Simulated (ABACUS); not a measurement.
## SrGaSnH under changes of volume

One of the cells (22.587 Å³/atom); the others are scaled copies at fixed shape and fractional positions:

```
Sn Sr Ga H
1.0
     4.48290    0.00000    0.00000
    -2.24145    3.88231    0.00000
     0.00000    0.00000    5.19120
Sn Sr Ga H
1 1 1 1
Direct
  0.33333 0.66667 0.45210
  0.00000 0.00000 0.00000
  0.66667 0.33333 0.60060
  0.66667 0.33333 0.93660
```

```yaml
Program: ABACUS 3.10.1
Functional: PBE
Potentials_or_basis: PseudoDojo NC SR 0.4.1 PBE standard
Cutoff: 1102 eV
Density_cutoff: 4408 eV
Basis: plane waves
k_mesh: 7 × 7 × 5
Occupations: fermi-dirac, width 0.05 eV
Spin: no spin polarisation
```

| volume (Å³/atom) | energy over the lowest point (meV/atom) | pressure (GPa) | gap on the mesh (eV) | largest force (eV/Å) |
| --- | --- | --- | --- | --- |
| 21.232 | 12.90 | 3.2 | 0.59 | 0.179 |
| 21.683 | ? | ? | ? | ? |
| 22.135 | 1.41 | 1.0 | 0.54 | 0.068 |
| 22.587 | 0.00 | 0.0 | 0.51 | 0.019 |
| 23.039 | 1.08 | -0.8 | 0.48 | 0.034 |
| 23.490 | 4.38 | -1.5 | 0.46 | 0.067 |
| 23.942 | 9.68 | -2.2 | 0.41 | 0.105 |

What does the run at 21.683 Å³/atom give?

Energy over the lowest point 5.60 meV/atom; pressure 2.0 GPa; gap on the mesh 0.57 eV; largest force 0.121 eV/Å.

Worked out: A Birch-Murnaghan fit of order 3 (a polynomial in V^(-2/3)) to the other rows has its minimum at 22.61 Å³/atom with B0 = V·E''(V) = 44 GPa and B' = 4.6 at fixed shape and positions, which overstates the stiffness. It gives 5.61 meV/atom at 21.683 Å³/atom, against the run's 5.60, and -dE/dV = 2.0 GPa, against 2.0. A parabola through the other rows of the gap, of slope -1.16 eV per unit of ln V there, gives 0.57 eV, against the run's 0.57.

Energies are extrapolated to zero smearing.

Caveats: spin-orbit coupling is left out, which moves the levels of the heavy elements; an odd mesh through Γ misses points on the zone boundary, where band edges often lie.

Run times: 7 timed runs behind this (PBE equation of state; inputs of 4 atoms) took 27 to 37 s of wall time each (median 36 s), on 4 MPI ranks of Intel Xeon Platinum 8259CL (Skylake/Cascade Lake). Launch command: `OMP_NUM_THREADS=1 mpirun -np 4 abacus > log`. The hosts were shared with other jobs, which can slow a run.
